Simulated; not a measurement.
Tl2S: the effect of exact exchange

Tl2S:

```
Tl S
1.0
     4.05000    0.00000    0.00000
    -2.02500    3.50740    0.00000
     0.00000    0.00000    6.06333
Tl S
2 1
Direct
  0.66667 0.33333 0.27420
  0.33333 0.66667 0.72580
  0.00000 0.00000 0.00000
```

The cell comes from a database or a generator and needn't be the stable form of this composition.

Alike in all runs:

```yaml
Program: an electronic-structure code
Task: single point
Functional: HSE06 form with a typed share of exact exchange
Potentials_or_basis: built-in PAW
Cutoff: "420 eV (not typed: the program's choice for these potentials)"
k_mesh: 4 × 4 × 3
Occupations: fermi-dirac, width 0.05 eV
Spin: no spin polarisation
```

Question: One run gave: pressure 3.0 GPa; largest force 0.14 eV/Å. Which exact exchange did it use?
A. 0.15
B. 0.1
C. 0.2
D. 0.05

Answer: B.

```csv
exact exchange,pressure (GPa),largest force (eV/Å)
0.05,3.1,0.16
0.1,3.0,0.14
0.15,2.8,0.12
0.2,2.6,0.10
```

Caveats: all runs use coarse meshes; the PAW data sets come from PBE, with cores solved anew for the run's functional, which leaves a small shift of forces and pressure; the thresholds are loose for stress.

Run times: 4 timed runs behind this (inputs of 3 atoms) took 9.3 to 9.6 s of wall time each, on 2 threads of Intel Xeon 6975P-C (Granite Rapids). Launch command: `dft run input.yaml --threads 2 --pin off --max-ram 5632MiB --backend cpu --events-out ev --progress --plain --runs-dir out`. The hosts were shared, and the program was a development build.
